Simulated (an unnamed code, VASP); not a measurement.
MgS3 in VASP and in the unnamed code

```
Mg S
1.0
     4.15013    0.00000    0.00000
     0.00000    4.73282   -0.03961
     0.00000   -0.03005    3.53757
Mg S
1 3
Direct
  0.00000 0.50505 0.11309
  0.50000 0.98731 0.56228
  0.00000 0.02441 0.36386
  0.50000 0.48322 0.62745
```

Alike in both runs: task single point; functional PBEsol; k mesh 10 × 10 × 12; occupations gaussian, width 0.1 eV; no spin polarisation.

|  | VASP | unnamed code |
| --- | --- | --- |
| version | VASP 6.6.1 | unnamed code |
| potentials or method | VASP PAW PBE potentials, release 64 (Mg, S) | scalar-relativistic, plane waves, PAW |
| plane-wave cutoff (eV) | 520 | 420 |
| valence electrons in the cell | 20 | 28 |

The unnamed code gave:

* gap on the k mesh at the Fermi level (eV): none
* pressure (GPa): 4.2
* largest component of the traceless stress (GPa): 2.15
* rms of the force components (eV/Å): 0.483

Question: Estimate VASP's values.

Answer: gap on the k mesh at the Fermi level (eV): none; pressure (GPa): 4.1; largest component of the traceless stress (GPa): 2.12; rms of the force components (eV/Å): 0.482.

Atom by atom the forces differ by 0.004 eV/Å (rms over components). A gap of «none» marks a metal or a gap that the smearing closes. The two sets of potentials don't hold the same shells in valence.

Caveats: the PAW data sets were made with another functional, which shifts forces and pressure a little (VASP).

Run times:

|  | VASP | unnamed code |
| --- | --- | --- |
| wall time | not given | 87 s |
| run on | 1 core | 1 thread |
| processor | Intel Xeon 6975P-C (Granite Rapids) | not recorded |
| launch command | `mpirun -np 1 vasp_std > vasp.out` | `dft run input.yaml --threads 1 --pin off --max-ram 1331MiB --backend cpu --events-out ev --progress --plain --runs-dir out` |

Each run was timed once on a shared host, so it is rough. A time includes anything else that the run computed. The unnamed code was a development build.
